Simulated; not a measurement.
This was printed by a script on the program through its Python package, for an equation of state with a fit of MgCd, space group P-6m2. What did the script look like? Level of theory (first run): PBEsol, PAW, cutoff 500 eV, 10×10×6 k-points, cold smearing of 0.1 eV.

```
Mg Cd
1.0
     3.16834    0.00000    0.00000
    -1.58417    2.74387    0.00000
     0.00000    0.00000    4.93269
Mg Cd
1 1
Cartesian
  0.0000 0.0000 2.4663
  1.5842 0.9146 0.0000
```

Running `python mgcd_eos.py` prints:
```text
V =  19.7259 A^3/atom  F = -5048.10828 eV/atom
V =  20.2977 A^3/atom  F = -5048.11900 eV/atom
V =  20.8694 A^3/atom  F = -5048.12398 eV/atom
V =  21.4412 A^3/atom  F = -5048.12398 eV/atom
V =  22.0130 A^3/atom  F = -5048.11967 eV/atom
V =  22.5847 A^3/atom  F = -5048.11163 eV/atom
V =  23.1565 A^3/atom  F = -5048.10039 eV/atom
Vinet fit: V0 = 21.1516 A^3/atom, B0 = 48.0 GPa, B1 = 4.35
largest residual 0.004 meV/atom
```

One script that gives this output:

Script `mgcd_eos.py`:
```python
"""Bulk modulus of MgCd from an E(V) curve."""

from dataclasses import dataclass
import warnings

import dft
import numpy as np
from scipy.optimize import curve_fit


@dataclass(frozen=True)
class RunConfig:
    functional: str = "pbesol"
    scf_tol: float = 1e-09
    occupations: str = "cold"
    cutoff_ev: int = 500
    kmesh: tuple[int, ...] = (10, 10, 6)


opts = RunConfig()

vectors0 = np.array([
    [3.168343, 0.0, 0.0],
    [-1.584172, 2.743866, 0.0],
    [0.0, 0.0, 4.932693],
])
sites = [
    ("Mg", [0.0, 0.0, 0.5]),
    ("Cd", [2 / 3, 1 / 3, 0.0]),
]


def make_crystal(cell):
    crystal = dft.Crystal(lattice=dft.Lattice.of(cell))
    for symbol, position in sites:
        crystal = crystal.atom(symbol, position)
    return crystal

def vinet(v, e0, v0, b0, b1):
    eta = (v / v0) ** (1 / 3)
    return e0 + 2 * b0 * v0 / (b1 - 1) ** 2 * (2 - (5 + 3 * b1 * (eta - 1) - 3 * eta) * np.exp(-1.5 * (b1 - 1) * (eta - 1)))

warnings.simplefilter("ignore", dft.DeckWarning)

# uniform scaling of the cell
volumes, energies = [], []
for scale in np.linspace(0.92, 1.08, 7):
    cell = vectors0 * scale ** (1 / 3)
    job = make_crystal(cell).calculation()
    job = job.functional(opts.functional)
    job = job.scf(tolerance=opts.scf_tol)
    job = job.occupations(opts.occupations)
    job = job.basis(opts.cutoff_ev)
    job = job.kpoints(*opts.kmesh)
    summary = job.run(threads=1, pin="off").report
    volumes.append(abs(np.linalg.det(cell)) / len(sites))
    energies.append(summary["free_energy_ev"] / len(sites))
    print(f"V = {volumes[-1]:8.4f} A^3/atom  F = {energies[-1]:.5f} eV/atom")

guess = (min(energies), volumes[int(np.argmin(energies))], 0.5, 4.5)
(e0, v0, b0, b1), _ = curve_fit(vinet, np.array(volumes), np.array(energies), p0=guess, maxfev=20000)
print(f"Vinet fit: V0 = {v0:.4f} A^3/atom, B0 = {160.21766 * b0:.1f} GPa, B1 = {b1:.2f}")
print("largest residual", round(1000 * float(np.abs(vinet(np.array(volumes), e0, v0, b0, b1) - energies).max()), 3), "meV/atom")
```

A third-order Birch-Murnaghan fit through the 7 points has its minimum at 21.15 Å³ an atom, 1.4 % below the typed cell, with a bulk modulus of 48 GPa and dB/dP = 4.4. From that minimum the energy rises by 16.3 meV an atom on the compressed side and 24.2 meV on the expanded side.

Total energies depend on the potentials; only differences at equal settings carry meaning. Shape and fractional positions are held along the curve, so the bulk modulus is an upper value where they are free to relax, by a factor of two or more in layered or hydrogen-bonded cells. For a metal this k-point mesh is coarse: on a finer one energies can move by several to tens of meV an atom and pressures by half a GPa or more, differences at one mesh by less. This cell is a computed structure, which may not be the phase found in nature. Hardware and time: 25 s on 1 thread of Intel(R) Xeon(R) Processor @ 2.30GHz, on a shared host, peak memory 0.59 GiB.
